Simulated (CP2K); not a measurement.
LuN in CP2K: the effect of strain

Crystal: LuN.

```
CELL_PARAMETERS angstrom
3.37007 0.00000 0.00000
1.68504 2.91857 0.00000
1.68504 0.97286 2.69662
ATOMIC_POSITIONS crystal
Lu 0.00000 0.00000 0.00000
N 0.50000 0.50000 0.50000
```

The cell isn't the ideal one: strain_c = -0.02.

Alike in all runs:

| Quantity | Value |
| --- | --- |
| Program | CP2K 2026.2 |
| Task | atomic charges |
| Functional | PBE |
| Potentials or basis | GTH_POTENTIALS Lu GTH-PBE-q25; POTENTIAL_UZH N GTH-PBE-q5; DZVP-MOLOPT-SR-GTH, DZVP-MOLOPT-PBE-GTH basis |
| Density cutoff | 6123 eV |
| k mesh | 10 × 10 × 10 |
| Occupations | fermi-dirac, width 0.05 eV |
| Spin | no spin polarisation |
| SCF solver | diagonalisation with k points |
| Quickstep method | GPW |
| EPS_DEFAULT | 1.0E-9 |
| EPS_SCF | 1.0E-6 |
| MAX_SCF | 100 |
| SCF_GUESS | ATOMIC |
| k points reduced by the point group | yes |
| Mesh centred on Gamma | yes |

| strain | pressure (GPa) |
| --- | --- |
| -0.02 | ? |
| 0.02 | -2.8 |
| -0.04 | 8.1 |
| 0.04 | -5.7 |
| 0.06 | -8.4 |

Q: What does the run with strain -0.02 give?

A: Pressure 4.1 GPa.

Worked out: A parabola through the other rows of the pressure, of slope -189 GPa per unit of strain there, gives 4.1 GPa, against the run's 4.1.

Caveats: the basis of atomic orbitals isn't converged, which shifts pressures, moduli and gaps.

Cost: 5 timed runs behind this (inputs of 2 atoms) needed 3.7 to 4.1 min of wall time each (median 3.8 min), on 4 threads of Arm Neoverse N1. Launch command: `OMP_NUM_THREADS=4 cp2k.psmp -i lun_charges.inp -o lun_charges.out`. The hosts were shared with other jobs, which can slow a run.
